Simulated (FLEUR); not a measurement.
**TbO2 under changes of volume**

One of the cells (11.853 Å³/atom); the others are scaled copies at fixed shape and fractional positions:

```
Tb O
1.0
     0.00000    2.61000    2.61000
     2.61000    0.00000    2.61000
     2.61000    2.61000    0.00000
Tb O
1 2
Direct
  0.00000 0.00000 0.00000
  0.75000 0.75000 0.75000
  0.25000 0.25000 0.25000
```

| Quantity | Value |
| --- | --- |
| Program | FLEUR MaX-R8.1 (later development tree) |
| Functional | PBEsol |
| Potentials or basis | all-electron |
| Basis | FLAPW |
| Kmax | 4.77 1/bohr |
| k mesh | 9 × 9 × 9 |
| Occupations | fermi-dirac, width 0.05 eV |
| Spin | collinear spin, ferromagnetic start |
| Starting moments | [6.001, 0.0, 0.0] μB |

```csv
volume (Å³/atom),energy over the lowest point (meV/atom),gap on the mesh (eV)
11.142,48.03,0.35
11.379,24.69,0.33
11.853,0.00,0.31
12.327,0.21,0.29
12.564,?,?
```

Problem. What does the run at 12.564 Å³/atom give?

Solution. Energy over the lowest point 7.87 meV/atom; gap on the mesh 0.28 eV.

Worked out: A Birch-Murnaghan fit of order 2 (a polynomial in V^(-2/3)) to the other rows has its minimum at 12.08 Å³/atom with B0 = V·E''(V) = 194 GPa. It gives 8.23 meV/atom at 12.564 Å³/atom, against the run's 7.87. A straight line through the other rows of the gap, of slope -0.571 eV per unit of ln V, extrapolates to 0.28 eV, against the run's 0.28.

Energies are extrapolated to zero smearing.

Caveats: the magnetic or orbital state may not be the lowest; spin-orbit coupling is left out, which moves the levels of the heavy elements; an odd mesh through Γ misses points on the zone boundary, where band edges often lie; without U or exact exchange the f levels are misplaced, which can shift volumes.

Run times: 5 timed runs behind this (PBEsol equation of state; inputs of 3 atoms) took 2.3 to 3 min of wall time each (median 2.6 min), on one thread of Arm Neoverse V2. Launch command: `inpgen -f crystal.txt -profile fastHighL; fleur_MPI`. The hosts were shared with other jobs, which can slow a run.
